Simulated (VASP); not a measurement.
Crystal: YSi2Ru2.

```xyz
5
Lattice="-2.0779 2.0779 4.7686 2.0779 -2.0779 4.7686 2.0779 2.0779 -4.7686" Properties=species:S:1:pos:R:3 pbc="T T T"
Y     0.0000    0.0000    0.0000
Si    0.0000    0.0000    3.5764
Si    0.0000    0.0000    5.9607
Ru    0.0000    2.0779    2.3843
Ru    2.0779    0.0000    2.3843
```

* Program: VASP 6.6.1
* Task: relaxation of cell and atoms
* Functional: PBEsol
* Potentials or basis: VASP PAW PBE potentials, release 64 (Y_sv, Si, Ru_pv)
* Cutoff: 600 eV
* k mesh: 12 × 12 × 12
* Occupations: methfessel-paxton, width 0.1 eV
* Spin: no spin polarisation

At the start: pressure -3.9 GPa; volume 16.47 Å³/atom.

Problem. How do energy, volume and symmetry change on relaxing?

Solution. Over 10 steps the energy falls by 16.3 meV/atom and the volume is 16.27 Å³/atom (-1.2 %); space group I4/mmm (No. 139, to 0.05 Å).

The path:
| step | energy change (eV) | largest force (eV/Å) | pressure (GPa) | volume (Å³) |
| --- | --- | --- | --- | --- |
| 1 | 0.0000 | 1.1594 | -3.94 | 82.35 |
| 2 | 0.0353 | 0.5103 | 9.74 | 77.61 |
| 3 | -0.0613 | 0.4342 | 1.59 | 80.19 |
| 4 | -0.0789 | 0.1001 | -0.11 | 81.32 |
| 5 | -0.0790 | 0.0647 | -0.32 | 81.45 |
| 6 | -0.0810 | 0.0212 | 0.21 | 81.26 |
| 7 | -0.0812 | 0.0486 | 0.38 | 81.21 |
| 8 | -0.0813 | 0.0015 | -0.44 | 81.54 |
| 9 | -0.0817 | 0.0214 | -0.06 | 81.38 |
| 10 | -0.0817 | 0.0099 | -0.01 | 81.33 |

Final structure:
```
Y Si Ru
1.0
    -2.06896    2.06896    4.74994
     2.06896   -2.06896    4.74994
     2.06896    2.06896   -4.74994
Y Si Ru
1 2 2
Direct
  0.00000 0.00000 0.00000
  0.36861 0.36861 0.00000
  0.63139 0.63139 0.00000
  0.75000 0.25000 0.50000
  0.25000 0.75000 0.50000
```

Caveat: the PAW data sets were made with another functional, which shifts forces and pressure a little.

Time and hardware: the PBEsol cell relaxation behind this (5 atoms in its input) took 23 min (wall time) on 2 MPI ranks of Intel Xeon Platinum 8559C (Emerald Rapids). The command was `mpirun -np 2 vasp_std > vasp.out`. The host was shared with other jobs, which can slow a run.
